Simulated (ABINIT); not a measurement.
Runs of ABINIT 10.8.3 (patched build) on SiO2. It takes space group P4_2/mnm (No. 136, tetragonal). Conventional cell: a = 4.233 Å, b = 4.233 Å, c = 2.693 Å, α = 90.00°, β = 90.00°, γ = 90.00°. Si (site symmetry mmm) has 6 O at 1.78 to 1.84 Å as nearest neighbours. O (site symmetry m2m) is surrounded by 3 Si at 1.78 to 1.84 Å. The cell comes from a database or a generator and needn't be the stable form of this composition.

| level | potentials or basis | cell | k mesh | optimiser (ionmov) | gap on the mesh (eV) | pressure (GPa) | relaxed volume (Å³/atom) |
| --- | --- | --- | --- | --- | --- | --- | --- |
| LDA | JTH PAW LDA v2.0 | relaxed | 6 × 6 × 10 | 22 | (a) | 0.0 | 7.62 |
| PBE | JTH PAW PBE v2.0 | relaxed to 10 GPa | 5 × 5 × 8 | 2 | 5.64 | 10.0 | - |
| PBE | JTH PAW PBE v2.0 | relaxed to 5 GPa | 5 × 5 × 8 | 2 | (b) | 5.0 | - |
| PBE | JTH PAW PBE v2.0 | relaxed to 30 GPa | 5 × 5 × 8 | 2 | 6.58 | 30.0 | - |
| PBE | JTH PAW PBE v2.0 | relaxed | 5 × 5 × 8 | 2 | 5.11 | 0.0 | 7.99 |

Alike in all rows: task relaxation of cell and atoms; no spin polarisation; cutoff (eV) 626; smearing fermi-dirac 0.05 eV.

Q: Fill in the values left out.

A: (a) 5.85; (b) 5.39.

Caveats: the atomic spheres overlap (some runs).

A k mesh can miss the band edges.

Wall time of the runs with 6 atoms in the input: PBE cell relaxation (4 runs), 3.2 to 4.2 min each on one thread of Intel Xeon Platinum 8488C (Sapphire Rapids); LDA cell relaxation, 7.7 min on one thread of Arm Neoverse V1. Launch command: `abinit run.abi > log 2>&1`. Each time covers all that its run computed. The hosts were shared with other jobs.
